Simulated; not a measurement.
# Run times of several calculations on Al2CdS4

Cell: 14 atoms, space group Fd-3m, a = 7.268 Å, b = 7.268 Å, c = 7.268 Å, α = 60.00°, β = 60.00°, γ = 60.00°.

All runs are DFT with the program on 1 thread of Arm Neoverse V2 (aarch64; 8 cores open to the job, memory cap 2.5 GiB, no GPU), a shared host.

Task: Rank the runs by wall time, shortest first.
A. single point, PBE, 420 eV, 5×5×5 k-points, smearing 0.02 eV
B. relaxation of the ions, PBE, 420 eV, 5×5×5 k-points, smearing 0.02 eV
C. single point at relaxed positions, r2SCAN, 500 eV, 5×5×5 k-points, smearing 0.02 eV

Result: A (15 s, 0.6 GiB), B (23 s, 0.59 GiB), C (40 s, 1.2 GiB).
